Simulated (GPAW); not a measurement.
WS2 (Tungstenite): relaxation of cell and atoms with RPBE

WS2 (Tungstenite):

```
W S
1.0
     3.18000    0.00000    0.00000
    -1.59000    2.75396    0.00000
     0.00000    0.00000   12.50000
W S
2 4
Direct
  0.66667 0.33333 0.75000
  0.33333 0.66667 0.25000
  0.66667 0.33333 0.37500
  0.33333 0.66667 0.87500
  0.66667 0.33333 0.12500
  0.33333 0.66667 0.62500
```

```
Program             : GPAW 26.7.0
Task                : relaxation of cell and atoms
Functional          : RPBE
Potentials or basis : the program's PAW data sets (release 1.2.1) made for this functional
Cutoff              : 600 eV
Basis               : pw
k mesh              : 6 × 6 × 2
Occupations         : fermi-dirac, width 0.05 eV
Spin                : no spin polarisation
Maxiter             : 150
Optimizer           : LBFGS
Fmax                : 0.05 eV/Å
Max steps           : 60
Convergence         : density=1e-06 energy=1e-06 eigenstates=1e-10
```

The relaxed volume is 23.16 Å³/atom and the relaxed cell is a = 3.210 Å, b = 3.210 Å, c = 15.568 Å, α = 90.00°, β = 90.00°, γ = 120.00°. The space group after relaxing (to 0.05 Å) is P6_3/mmc (No. 194) and the energy gained by relaxing is 46.3 meV/atom. The ionic steps are 15, the pressure after relaxing is 0.1 GPa and the largest force after relaxing is 0.008 eV/Å. The band gap on the k mesh is 1.59 eV, indirect (least direct gap 1.73 eV).

Forces on the atoms (eV/Å):
```
W    0.000  0.000  0.000
W    0.000  0.000  0.000
S    0.000  0.000  0.008
S    0.000  0.000  0.008
S    0.000  0.000 -0.008
S    0.000  0.000 -0.008
```

Stress tensor (GPa, compression positive):
```
0.05 0.00 0.00
0.00 0.05 0.00
0.00 0.00 0.15
```

Step by step:
```tsv
step	energy change (eV)	largest force (eV/Å)	pressure (GPa)	volume (Å³)
1	0.0000	0.2673	5.24	109.47
2	-0.0172	0.1048	4.13	109.94
3	-0.0412	0.2613	1.45	111.36
4	-0.0482	0.3123	0.86	111.93
5	-0.0776	0.3688	-0.94	114.76
6	-0.0964	0.2499	-1.37	116.87
7	-0.1077	0.0531	-0.94	118.12
8	-0.1140	0.0710	-0.39	118.45
9	-0.1263	0.2350	0.54	118.90
10	-0.1486	0.3948	1.63	119.97
11	-0.1874	0.4779	2.54	122.59
12	-0.2249	0.3819	2.35	125.95
13	-0.2546	0.2014	1.47	130.02
14	-0.2713	0.0566	0.54	134.68
15	-0.2777	0.0083	0.09	138.96
```

Final structure:
```
CELL_PARAMETERS angstrom
3.21043 0.00000 0.00000
-1.60521 2.78031 0.00000
0.00000 0.00000 15.56771
ATOMIC_POSITIONS crystal
W 0.66667 0.33333 0.75000
W 0.33333 0.66667 0.25000
S 0.66667 0.33333 0.35114
S 0.33333 0.66667 0.85114
S 0.66667 0.33333 0.14886
S 0.33333 0.66667 0.64886
```

Levels at points of the mesh, in eV from the valence-band top:
| k point | band 23 | band 24 | band 25 | band 26 | band 27 | band 28 | band 29 | band 30 |
| --- | --- | --- | --- | --- | --- | --- | --- | --- |
| (0.00, 0.00, 0.00) | -1.77 | -1.77 | -0.28 | 0.00 | 2.66 | 2.66 | 2.66 | 2.66 |
| (0.00, 0.00, 0.50) | -1.77 | -1.77 | -0.13 | -0.13 | 2.66 | 2.66 | 2.66 | 2.66 |
| (0.50, 0.50, 0.00) | -1.47 | -1.46 | -1.06 | -1.05 | 2.59 | 2.59 | 3.02 | 3.06 |
| (0.50, 0.50, 0.50) | -1.46 | -1.46 | -1.06 | -1.06 | 2.59 | 2.59 | 3.04 | 3.04 |

It took 15 min on 1 thread of Arm Neoverse V1, on a shared host, peak memory 0.37 GiB.

Caveat: the k mesh is coarse; the real-space grid changes only in steps as the cell moves; the volume moved by over 15 % at a fixed basis, so the end points are rough; spin-orbit coupling is left out, which moves the levels of the heavy elements; this functional lacks dispersion, which binds the layers, so the pressure and a relaxed spacing across them are unreliable, and here the layers came unbound; the volume moved by +27 % from the deposited cell, more than functionals usually miss. RPBE and its kin give volumes clearly too large for solids.
